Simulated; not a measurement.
Input and command of a calculation (plane waves; scalar-relativistic PAW potentials unless the input names others):

```yaml
crystal:
  lattice:
    - [0.0, 5.675801601, -5.675801601]
    - [5.675801601, 5.675801601, 0.0]
    - [5.675801601, 0.0, -5.675801601]
  atoms:
    - { symbol: Al, position: [0.5020929184, 0.0014235186, 0.5009289668] }
    - { symbol: Al, position: [0.502109857, 0.4962178987, 0.5009336178] }
    - { symbol: Al, position: [-0.0031588505, 0.0014534671, 0.5009527462] }
    - { symbol: Al, position: [0.0049946042, 0.5041994134, 0.4874673829] }
    - { symbol: Al, position: [0.5021030139, 0.0014271727, -0.0042666057] }
    - { symbol: Al, position: [0.4898259611, 0.5038719672, 0.0032675773] }
    - { symbol: Al, position: [0.0048661008, -0.011563789, 0.003468947] }
    - { symbol: Al, position: [0.0050497846, 0.5042442748, 0.0036221471] }
    - { symbol: As, position: [0.1248565475, 0.126251642, 0.1236799109] }
    - { symbol: As, position: [0.1266066928, 0.6252408695, 0.124269914] }
    - { symbol: As, position: [0.6269825226, 0.1259669884, 0.1236245694] }
    - { symbol: As, position: [0.627118335, 0.6241644583, 0.1236555829] }
    - { symbol: As, position: [0.1248433698, 0.1262171937, 0.625470606] }
    - { symbol: As, position: [0.1248758586, 0.6242107345, 0.6256030818] }
    - { symbol: As, position: [0.6257488153, 0.1251318917, 0.6246501065] }
    - { symbol: As, position: [0.627078988, 0.6241556204, 0.6253164629] }
    - { symbol: Li, position: [0.8769077597, 0.3752801639, 0.8741649383] }
total_charge: 1
basis:
  ecutwfc: 420
  xc_grid: 2
kpoints:
  mp_grid: { grid: [2, 2, 2], shift: [0.0, 0.0, 0.0], kspacing: 0.3 }
hamiltonian:
  xc: pbesol
scf:
  occupations: { method: gaussian, width: 0.02 }
  max_iter: 60
output:
  forces: true
  eigenvalues: true
```

```bash
dft run input.yaml --threads 4 --pin off --max-ram 8192MiB --backend cpu --events-out ev --progress --plain --runs-dir out
```

What is wrong with this input?

The program refuses it, because of a mesh typed together with a spacing (kpoints.mp_grid.kspacing: not typed → 0.3). Without that key it is accepted.

Abridged log:
```
Error: invalid value for `kpoints.mp_grid.kspacing`: mutually exclusive with `grid` — set one or the other
```